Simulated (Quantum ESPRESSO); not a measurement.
# PtS (P4_2/mmc) in Quantum ESPRESSO: a series of runs, part 2 of 2

Quantum ESPRESSO 7.5. Earlier steps stand in the parts before.

## 3. Band structure, PBEsol

pw.in reads:

```
&CONTROL
  calculation = 'scf'
  prefix = 'pwscf'
  outdir = './tmp'
  pseudo_dir = './pseudo'
  tprnfor = .true.
  tstress = .true.
  disk_io = 'low'
/
&SYSTEM
  ibrav = 0
  celldm(1) = 8
  nat = 4
  ntyp = 2
  ecutwfc = 45
  ecutrho = 360
  nbnd = 31
  occupations = 'smearing'
  smearing = 'fd'
  degauss = 0.00367493
/
&ELECTRONS
  conv_thr = 8d-10
  electron_maxstep = 120
  mixing_beta = 0.5
/
ATOMIC_SPECIES
Pt   195.0840 pt_pbesol_v1.4.uspp.F.UPF
S     32.0600 s_pbesol_v1.4.uspp.F.UPF
CELL_PARAMETERS alat
  0.8254469528357   0.0000000000000   0.0000000000000
  0.0000000000000   0.8254469528357   0.0000000000000
  0.0000000000000   0.0000000000000   1.4447650437277
ATOMIC_POSITIONS crystal
Pt     0.0000000000    0.5000000000    0.0000000000
Pt     0.5000000000    0.0000000000    0.5000000000
S      0.0000000000    0.0000000000    0.2500000000
S      0.0000000000    0.0000000000    0.7500000000
K_POINTS automatic
8 8 5 0 0 0
```

bands.in reads:

```
&CONTROL
  calculation = 'bands'
  prefix = 'pwscf'
  outdir = './tmp'
  pseudo_dir = './pseudo'
  disk_io = 'low'
  verbosity = 'high'
/
&SYSTEM
  ibrav = 0
  celldm(1) = 8
  nat = 4
  ntyp = 2
  ecutwfc = 45
  ecutrho = 360
  nbnd = 31
  occupations = 'smearing'
  smearing = 'fd'
  degauss = 0.00367493
/
&ELECTRONS
  conv_thr = 1d-08
  electron_maxstep = 120
  mixing_beta = 0.5
  diago_full_acc = .true.
  startingwfc = 'random'
/
ATOMIC_SPECIES
Pt   195.0840 pt_pbesol_v1.4.uspp.F.UPF
S     32.0600 s_pbesol_v1.4.uspp.F.UPF
CELL_PARAMETERS alat
  0.8254469528357   0.0000000000000   0.0000000000000
  0.0000000000000   0.8254469528357   0.0000000000000
  0.0000000000000   0.0000000000000   1.4447650437277
ATOMIC_POSITIONS crystal
Pt     0.0000000000    0.5000000000    0.0000000000
Pt     0.5000000000    0.0000000000    0.5000000000
S      0.0000000000    0.0000000000    0.2500000000
S      0.0000000000    0.0000000000    0.7500000000
K_POINTS crystal
60
 0.0000000000  0.0000000000  0.0000000000 1
 0.0000000000  0.0833333333  0.0000000000 1
 0.0000000000  0.1666666667  0.0000000000 1
 0.0000000000  0.2500000000  0.0000000000 1
 0.0000000000  0.3333333333  0.0000000000 1
 0.0000000000  0.4166666667  0.0000000000 1
 0.0000000000  0.5000000000  0.0000000000 1
 0.0833333333  0.5000000000  0.0000000000 1
 0.1666666667  0.5000000000  0.0000000000 1
 0.2500000000  0.5000000000  0.0000000000 1
 0.3333333333  0.5000000000  0.0000000000 1
 0.4166666667  0.5000000000  0.0000000000 1
 0.5000000000  0.5000000000  0.0000000000 1
 0.4444444444  0.4444444444  0.0000000000 1
 0.3888888889  0.3888888889  0.0000000000 1
 0.3333333333  0.3333333333  0.0000000000 1
 0.2777777778  0.2777777778  0.0000000000 1
 0.2222222222  0.2222222222  0.0000000000 1
 0.1666666667  0.1666666667  0.0000000000 1
 0.1111111111  0.1111111111  0.0000000000 1
 0.0555555556  0.0555555556  0.0000000000 1
 0.0000000000  0.0000000000  0.0000000000 1
 0.0000000000  0.0000000000  0.1666666667 1
 0.0000000000  0.0000000000  0.3333333333 1
 0.0000000000  0.0000000000  0.5000000000 1
 0.0000000000  0.0714285714  0.5000000000 1
 0.0000000000  0.1428571429  0.5000000000 1
 0.0000000000  0.2142857143  0.5000000000 1
 0.0000000000  0.2857142857  0.5000000000 1
 0.0000000000  0.3571428571  0.5000000000 1
 0.0000000000  0.4285714286  0.5000000000 1
 0.0000000000  0.5000000000  0.5000000000 1
 0.0714285714  0.5000000000  0.5000000000 1
 0.1428571429  0.5000000000  0.5000000000 1
 0.2142857143  0.5000000000  0.5000000000 1
 0.2857142857  0.5000000000  0.5000000000 1
 0.3571428571  0.5000000000  0.5000000000 1
 0.4285714286  0.5000000000  0.5000000000 1
 0.5000000000  0.5000000000  0.5000000000 1
 0.4545454545  0.4545454545  0.5000000000 1
 0.4090909091  0.4090909091  0.5000000000 1
 0.3636363636  0.3636363636  0.5000000000 1
 0.3181818182  0.3181818182  0.5000000000 1
 0.2727272727  0.2727272727  0.5000000000 1
 0.2272727273  0.2272727273  0.5000000000 1
 0.1818181818  0.1818181818  0.5000000000 1
 0.1363636364  0.1363636364  0.5000000000 1
 0.0909090909  0.0909090909  0.5000000000 1
 0.0454545455  0.0454545455  0.5000000000 1
 0.0000000000  0.0000000000  0.5000000000 1
 0.0000000000  0.5000000000  0.0000000000 1
 0.0000000000  0.5000000000  0.1250000000 1
 0.0000000000  0.5000000000  0.2500000000 1
 0.0000000000  0.5000000000  0.3750000000 1
 0.0000000000  0.5000000000  0.5000000000 1
 0.5000000000  0.5000000000  0.0000000000 1
 0.5000000000  0.5000000000  0.1250000000 1
 0.5000000000  0.5000000000  0.2500000000 1
 0.5000000000  0.5000000000  0.3750000000 1
 0.5000000000  0.5000000000  0.5000000000 1
```

Potentials or basis: GBRV 1.5 PBEsol.

Launch:

```bash
OMP_NUM_THREADS=1 mpirun -n 2 pw.x -nk 2 -in pw.in > pw.out
OMP_NUM_THREADS=1 mpirun -n 2 pw.x -nk 2 -in bands.in > bands.out
```

pw.out:

```text
This program is part of the open-source Quantum ESPRESSO suite
     for quantum simulation of materials; please cite
[... 13 lines left out ...]
     --------------------
     sticks:   dense  smooth     PW     G-vecs:    dense   smooth      PW
     Sum        1245     621    185                58025    20525    3443

     Using Slab Decomposition

     bravais-lattice index     =            0
     lattice parameter (alat)  =       8.0000  a.u.
     unit-cell volume          =     504.0174 (a.u.)^3
     number of atoms/cell      =            4
     number of atomic types    =            2
     number of electrons       =        44.00
     number of Kohn-Sham states=           31
     kinetic-energy cutoff     =      45.0000  Ry
     charge density cutoff     =     360.0000  Ry
     scf convergence threshold =      8.0E-10
     mixing beta               =       0.5000
     number of iterations used =            8  plain     mixing
     Exchange-correlation= SLA  PW   PSX  PSC
                           (   1   4  10   8   0   0   0)

     celldm(1)=   8.000000  celldm(2)=   0.000000  celldm(3)=   0.000000
     celldm(4)=   0.000000  celldm(5)=   0.000000  celldm(6)=   0.000000

     crystal axes: (cart. coord. in units of alat)
               a(1) = (   0.825447   0.000000   0.000000 )
               a(2) = (   0.000000   0.825447   0.000000 )
               a(3) = (   0.000000   0.000000   1.444765 )

     reciprocal axes: (cart. coord. in units 2 pi/alat)
               b(1) = (  1.211465  0.000000  0.000000 )
[... 104 lines left out ...]
     Starting wfcs are   32 randomized atomic wfcs

     Self-consistent Calculation

     iteration #  1     ecut=    45.00 Ry     beta= 0.50
     Davidson diagonalization with overlap
     ethr =  1.00E-02,  avg # of iterations =  5.5

     negative rho (up, down):  3.500E-01 0.000E+00
[... 67 lines left out ...]
     iteration #  9     ecut=    45.00 Ry     beta= 0.50
     Davidson diagonalization with overlap
     ethr =  6.56E-11,  avg # of iterations =  2.1

     negative rho (up, down):  3.515E-01 0.000E+00

     End of self-consistent calculation

          k = 0.0000 0.0000 0.0000 (  2541 PWs)   bands (ev):

   -40.9755 -40.9755 -40.8904 -40.8808 -40.1459 -40.1459  -3.5987  -1.4194
     2.9581   5.5335   5.5335   7.5195   8.4488   8.8779   9.0778   9.0778
     9.6218   9.6218   9.6624   9.8880   9.9678  10.3390  15.2102  15.2102
    15.3336  16.8938  18.7086  18.8393  19.3110  19.3110  21.7732
[... 304 lines left out ...]
   -40.9963 -40.9947 -40.8822 -40.8822 -40.1580 -40.1573  -1.8009  -1.7484
     5.2503   5.2503   5.9418   6.1671   6.3415   6.3415   8.7272   9.1660
     9.4163   9.4163  10.5373  10.5373  11.6053  11.6053  12.9969  13.9669
    14.4553  15.7069  17.6445  17.6445  20.6004  20.6004  22.1048

     the Fermi energy is    12.0316 ev

!    total energy              =    -469.26108493 Ry
     estimated scf accuracy    <          4.3E-10 Ry
     smearing contrib. (-TS)   =      -0.00001427 Ry
     internal energy E=F+TS    =    -469.26107066 Ry

     The total energy is F=E-TS. E is the sum of the following terms:
     one-electron contribution =    -131.87652974 Ry
     hartree contribution      =      90.96788151 Ry
     xc contribution           =    -130.10368890 Ry
     ewald contribution        =    -298.24873353 Ry

     convergence has been achieved in   9 iterations

     negative rho (up, down):  3.515E-01 0.000E+00

     Forces acting on atoms (cartesian axes, Ry/au):

     atom    1 type  1   force =     0.00000000    0.00000000    0.00000000
     atom    2 type  1   force =     0.00000000    0.00000000    0.00000000
     atom    3 type  2   force =     0.00000000    0.00000000    0.00000000
     atom    4 type  2   force =     0.00000000    0.00000000    0.00000000

     Total force =     0.000000     Total SCF correction =     0.000000

     Computing stress (Cartesian axis) and pressure

     negative rho (up, down):  3.515E-01 0.000E+00
          total   stress  (Ry/bohr**3)                   (kbar)     P=      -34.09
  -0.00019820   0.00000000   0.00000000          -29.16        0.00        0.00
   0.00000000  -0.00019820   0.00000000            0.00      -29.16        0.00
   0.00000000   0.00000000  -0.00029876            0.00        0.00      -43.95

=------------------------------------------------------------------------------=
   JOB DONE.
=------------------------------------------------------------------------------=
```

Results:

```yaml
Free_energy: -6384.6223 eV
Pressure: -3.4 GPa
Band_gap_on_the_k_mesh: 0.41 eV, direct
Band_gap_along_the_path: 0.41 eV, direct
```

Stress tensor (GPa, compression positive):
```
-2.92  0.00  0.00
 0.00 -2.92  0.00
 0.00  0.00 -4.39
```

Levels at the corners of the path, in eV from the valence-band top:
```
point  band 19  band 20  band 21  band 22  band 23  band 24  band 25  band 26
    Γ    -2.11    -1.89    -1.81    -1.43     3.44     3.44     3.56     5.12
    X    -2.08    -0.93    -0.43    -0.32     1.30     2.64     2.78     4.92
    M    -2.29    -1.87     0.00     0.00     0.41     1.25     4.24     5.80
    Γ    -2.11    -1.89    -1.81    -1.43     3.44     3.44     3.56     5.12
    Z    -1.96    -1.96    -0.31    -0.31     1.50     1.50     5.61     5.61
    R    -1.99    -1.86    -1.81    -0.53     2.09     3.48     3.76     5.57
    A    -1.10    -1.10    -0.21    -0.21     1.67     1.67     3.29     3.29
    Z    -1.96    -1.96    -0.31    -0.31     1.50     1.50     5.61     5.61
    X    -2.08    -0.93    -0.43    -0.32     1.30     2.64     2.78     4.92
    R    -1.99    -1.86    -1.81    -0.53     2.09     3.48     3.76     5.57
    M    -2.29    -1.87     0.00     0.00     0.41     1.25     4.24     5.80
    A    -1.10    -1.10    -0.21    -0.21     1.67     1.67     3.29     3.29
```

Caveat: some levels on the path didn't converge; spin-orbit coupling is left out, which moves the levels of the heavy elements.

## 4. Band structure, r2SCAN

Changes to pw.in since step 3:

```diff
@@ -14,5 +14,5 @@
   ntyp = 2
-  ecutwfc = 45
-  ecutrho = 360
-  nbnd = 31
+  ecutwfc = 70
+  nbnd = 33
+  input_dft = 'r2scan'
   occupations = 'smearing'
@@ -20,5 +20,6 @@
   degauss = 0.00367493
+  nosym = .true.
 /
 &ELECTRONS
-  conv_thr = 8d-10
+  conv_thr = 1d-08
   electron_maxstep = 120
@@ -27,4 +28,4 @@
 ATOMIC_SPECIES
-Pt   195.0840 pt_pbesol_v1.4.uspp.F.UPF
-S     32.0600 s_pbesol_v1.4.uspp.F.UPF
+Pt   195.0840 Pt_ONCV_PBE-1.2.upf
+S     32.0600 S_ONCV_PBE-1.2.upf
 CELL_PARAMETERS alat
@@ -39,2 +40,2 @@
 K_POINTS automatic
-8 8 5 0 0 0
+6 6 4 0 0 0
```

Changes to bands.in since step 3:

```diff
@@ -13,5 +13,5 @@
   ntyp = 2
-  ecutwfc = 45
-  ecutrho = 360
-  nbnd = 31
+  ecutwfc = 70
+  nbnd = 33
+  input_dft = 'r2scan'
   occupations = 'smearing'
@@ -19,2 +19,3 @@
   degauss = 0.00367493
+  nosym = .true.
 /
@@ -28,4 +29,4 @@
 ATOMIC_SPECIES
-Pt   195.0840 pt_pbesol_v1.4.uspp.F.UPF
-S     32.0600 s_pbesol_v1.4.uspp.F.UPF
+Pt   195.0840 Pt_ONCV_PBE-1.2.upf
+S     32.0600 S_ONCV_PBE-1.2.upf
 CELL_PARAMETERS alat
```

Potentials or basis: SG15 PBE 1.2.

Launch:

```bash
OMP_NUM_THREADS=1 mpirun -n 2 pw.x -nk 2 -in pw.in > pw.out
OMP_NUM_THREADS=1 mpirun -n 2 pw.x -nk 2 -in bands.in > bands.out
```

The run converged. Its results:

```
Free energy             : -7160.5562 eV
Pressure                : -0.1 GPa
Band gap on the k mesh  : 0.73 eV, direct
Band gap along the path : 0.73 eV, direct
```

Stress tensor (GPa, compression positive):
```
 0.02  0.00  0.00
 0.00  0.02  0.00
 0.00  0.00 -0.23
```

Levels at the corners of the path, in eV from the valence-band top:
```csv
point,band 22,band 23,band 24,band 25,band 26,band 27
Γ,-1.94,-1.81,-1.51,3.74,3.74,4.00
X,-0.91,-0.41,-0.31,1.63,2.93,3.10
M,-1.89,0.00,0.00,0.73,1.66,4.62
Γ,-1.94,-1.81,-1.51,3.74,3.74,4.00
Z,-1.97,-0.29,-0.29,1.77,1.77,6.11
R,-1.87,-1.83,-0.48,2.37,3.79,4.19
A,-1.08,-0.20,-0.20,2.01,2.01,3.72
Z,-1.97,-0.29,-0.29,1.77,1.77,6.11
X,-0.91,-0.41,-0.31,1.63,2.93,3.10
R,-1.87,-1.83,-0.48,2.37,3.79,4.19
M,-1.89,0.00,0.00,0.73,1.66,4.62
A,-1.08,-0.20,-0.20,2.01,2.01,3.72
```

Caveat: the potentials were made for another functional, which shifts forces and pressure; some levels on the path didn't converge; spin-orbit coupling is left out, which moves the levels of the heavy elements. r2SCAN opens gaps a little over a GGA but as a rule still falls short of measured ones.

## 5. Summary

```tsv
level	potentials or basis	k mesh	cutoff (eV)	form of the LDA correlation	SCF threshold	symmetry	gap on the mesh (eV)	pressure (GPa)
LDA	GBRV 1.5 LDA	8 × 8 × 5	612	PZ81	8e-10 Ry	-	0.38	-6.3
PBEsol	GBRV 1.5 PBEsol	8 × 8 × 5	612	-	8e-10 Ry	-	0.41	-3.4
r2SCAN	SG15 PBE 1.2	6 × 6 × 4	952	-	1e-08 Ry	off	0.73	-0.1
```

Alike in all rows: task band structure; no spin polarisation; cell as given; smearing fermi-dirac 0.05 eV.

Caveats: some levels on the path didn't converge; spin-orbit coupling is left out, which moves the levels of the heavy elements; the potentials were made for another functional, which shifts forces and pressure (some runs).

Absolute energies hang on the potentials; compare differences alone.
